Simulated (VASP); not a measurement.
WSeS, a slab with vacuum:

```
CELL_PARAMETERS angstrom
3.24783 0.00000 0.00000
-1.62392 2.81270 0.00000
0.00000 0.00000 22.77338
ATOMIC_POSITIONS crystal
W 0.33333 0.66667 0.45132
W 0.00000 0.00000 0.15055
Se 0.00000 0.00000 0.37720
Se 0.00000 0.00000 0.52538
S 0.33333 0.66667 0.21810
S 0.33333 0.66667 0.08305
```

| Quantity | Value |
| --- | --- |
| Program | VASP 6.6.1 |
| Task | single point |
| Functional | PBEsol |
| Potentials or basis | VASP PAW PBE potentials, release 64 (W_sv, Se, S) |
| Cutoff | 520 eV |
| k mesh | 9 × 9 × 2 |
| Occupations | fermi-dirac, width 0.05 eV |
| Spin | no spin polarisation |

On this cell: largest force 0.104 eV/Å; band gap on the k mesh 0.83 eV, direct.

The same run follows on a disturbed copy (atoms moved at random, drawn with an rms of 0.05 Å):

```xyz
6
Lattice="3.2478 0.0000 0.0000 -1.6239 2.8127 0.0000 0.0000 0.0000 22.7734" Properties=species:S:1:pos:R:3 pbc="T T T"
W     0.0074    1.8700   10.2606
W     0.0207   -0.0011    3.5033
Se   -0.0244   -0.0516    8.6315
Se   -0.0253    0.0041   11.9392
S    -0.0111    1.9440    4.9197
S    -0.0177    1.8330    1.8997
```

Problem. What does the disturbed cell give?

Solution. The energy moves by +42.2 meV/atom; largest force 3.181 eV/Å; band gap on the k mesh 0.63 eV, indirect (least direct gap 0.68 eV).

Forces in eV/Å, atoms in the order of the input:
```
W   -0.674 -0.406  0.832
W   -0.764  0.502 -3.047
Se   0.366  0.471 -1.064
Se   0.308 -0.063  0.205
S    0.464 -0.835  2.195
S    0.299  0.331  0.878
```

Caveats: the PAW data sets were made with another functional, which shifts forces and pressure a little; spin-orbit coupling is left out, which moves the levels of the heavy elements.

A k mesh can miss the band edges.

Time and hardware: of two timed runs behind this (PBEsol single point; inputs of 6 atoms), the shorter took 86 s of wall time and the longer 4.4 min, on 2 MPI ranks of AMD EPYC 9R45 (Zen 5). Launch command: `mpirun -np 2 vasp_std > vasp.out`. The hosts were shared with other jobs.
